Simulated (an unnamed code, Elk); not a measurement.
EuZn: computed DOS

```cif
data_structure
_symmetry_space_group_name_H-M 'Pm-3m'
_symmetry_Int_Tables_number 221
_cell_length_a 3.8080
_cell_length_b 3.8080
_cell_length_c 3.8080
_cell_angle_alpha 90.000
_cell_angle_beta 90.000
_cell_angle_gamma 90.000
_cell_volume 55.22
loop_
_atom_site_label
_atom_site_type_symbol
_atom_site_symmetry_multiplicity
_atom_site_Wyckoff_symbol
_atom_site_fract_x
_atom_site_fract_y
_atom_site_fract_z
_atom_site_occupancy
Eu1 Eu 1 a 0.00000 0.00000 0.00000 1
Zn1 Zn 1 b 0.50000 0.50000 0.50000 1
```

The runs use the primitive cell with vectors (3.808, 0.000, 0.000), (0.000, 3.808, 0.000), (0.000, 0.000, 3.808) Å, to which the k mesh refers.

It takes space group Pm-3m (No. 221, cubic). Conventional cell: a = 3.808 Å, b = 3.808 Å, c = 3.808 Å, α = 90.00°, β = 90.00°, γ = 90.00°. Around Eu (site symmetry m-3m) lie 8 Zn at 3.30 Å. Zn (site symmetry m-3m) has 8 Eu at 3.30 Å as nearest neighbours.

The cell is COD entry 1524569, as deposited and not checked against the literature; nothing was relaxed.

Where the f shell is localised, expect the real compound to differ from this run without U.

Runs of this kind can end on a higher state of the open shell or of the magnetic order, so this needn't be the ground state of the method.

Spin–orbit coupling is left out, though it moves levels of the heavy atoms by tenths of an eV or more.

Computed with DFT, PBE, all-electron APW+lo, Dirac cores, scalar-relativistic bands in Elk 11.2.3 with local patches.

The runs use a Γ-centred 8×8×8 k mesh, Fermi–Dirac smearing of 0.0544 eV, R·Kmax = 8 on the mean sphere radius, lmax = 10, spin-polarised from start moments Eu1 up, ending with a cell moment of 7.17 μB; the unnamed code's LAPW agrees with Elk's plain run of this crystal in finding no gap and within 0.2 μB a magnetic atom in the moment (where the two part, Elk's levels and gaps are left out).

States per eV and cell, averaged over 0.4 eV, from -5.9 to 3.9 eV, with energies (bin centres) from the Fermi level; empty bins are left out. The partial columns, the largest 3 alone, are parts inside the muffin-tin spheres by angular momentum, or the part between the spheres (interstitial), summed over atoms of an element and both spins.

```tsv
E (eV)	spin-up	spin-down	Eu f	interstitial	Eu d
-5.8	0.09	0.04	0.00	0.08	0.00
-5.4	0.15	0.10	0.00	0.14	0.00
-5.0	0.20	0.15	0.00	0.20	0.00
-4.7	0.29	0.21	0.00	0.28	0.01
-4.3	0.49	0.32	0.00	0.43	0.02
-3.9	0.73	0.62	0.00	0.69	0.07
-3.5	0.40	0.71	0.01	0.55	0.07
-3.1	0.14	0.28	0.00	0.20	0.03
-2.7	0.07	0.10	0.00	0.09	0.02
-2.3	0.10	0.05	0.00	0.09	0.01
-2.0	0.20	0.07	0.01	0.17	0.02
-1.6	0.43	0.14	0.04	0.34	0.05
-1.2	1.15	0.26	0.26	0.72	0.15
-0.8	6.46	0.61	5.58	0.96	0.19
-0.4	11.52	0.98	10.75	1.13	0.24
0.0	1.53	0.66	0.88	0.78	0.24
0.4	1.14	0.63	0.16	0.93	0.37
0.7	0.74	0.70	0.06	0.78	0.36
1.1	0.41	0.72	0.03	0.59	0.32
1.5	1.26	0.52	0.06	0.86	0.60
1.9	1.16	0.61	0.07	0.84	0.57
2.3	1.14	1.39	0.10	1.17	0.87
2.7	0.86	1.33	0.13	0.98	0.72
3.1	0.81	1.28	0.22	0.87	0.70
3.4	1.09	1.06	0.49	0.74	0.73
3.8	0.75	4.98	4.10	0.81	0.63
```

(1) Which of the resolved shells contributes most within 0.3 eV of the Fermi level?

(2) Where is the centre of the filled Eu f states between -15 eV and the top of the filled states?

Results:

(1) Eu f, with 32 % of all states there; Eu d follows with 14 %.

(2) -0.52 eV from the Fermi level.

Wall-clock with 2 atoms in the input: unnamed code, 70 s, on one thread (processor not recorded). Time covers all that its run computed. The unnamed code was a development build.
